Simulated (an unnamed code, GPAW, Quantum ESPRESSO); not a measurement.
## Cu3Pt: programs and potentials compared

```
Pt Cu
1.0
     3.71000    0.00000    0.00000
     0.00000    3.71000    0.00000
     0.00000    0.00000    3.71000
Pt Cu
1 3
Cartesian
  0.0000 0.0000 0.0000
  1.8550 1.8550 0.0000
  1.8550 0.0000 1.8550
  0.0000 1.8550 1.8550
```

Alike in all runs: task band structure; functional PBEsol; k mesh 7 × 7 × 7; occupations fermi-dirac, width 0.05 eV; no spin polarisation; no spin-orbit coupling. Pressure is positive in compression and, in plane waves, holds the error of the finite cutoff.

```
                           program and potentials  plane-wave cutoff (eV)                                                                                    notes  pressure (GPa)
  unnamed, all-electron LAPW, scalar-relativistic                       -                                                                                        -           -6.11
GPAW, PAW data sets generated for this functional                     600  12.25 valence electrons an atom on average; this data set often lies off other programs           -4.65
                Quantum ESPRESSO, GBRV 1.5 PBEsol                     762                                               18.25 valence electrons an atom on average           -6.19
```

The pressure spans -6.19 (Quantum ESPRESSO, GBRV 1.5 PBEsol) to -4.65 GPa (GPAW, PAW data sets generated for this functional), with all-electron results at -6.11.

The functional is the same throughout but for its coding, so the spread measures potentials, basis and numerics; runs on potential files found faulty are left out.

Wall-clock times with 4 atoms in the input: PBEsol band structure in the unnamed code, 19 s on 2 threads of Arm Neoverse V2. The times give a sense of scale. The hosts were shared with other jobs. The unnamed code was a development build. The version of Quantum ESPRESSO was 7.5.
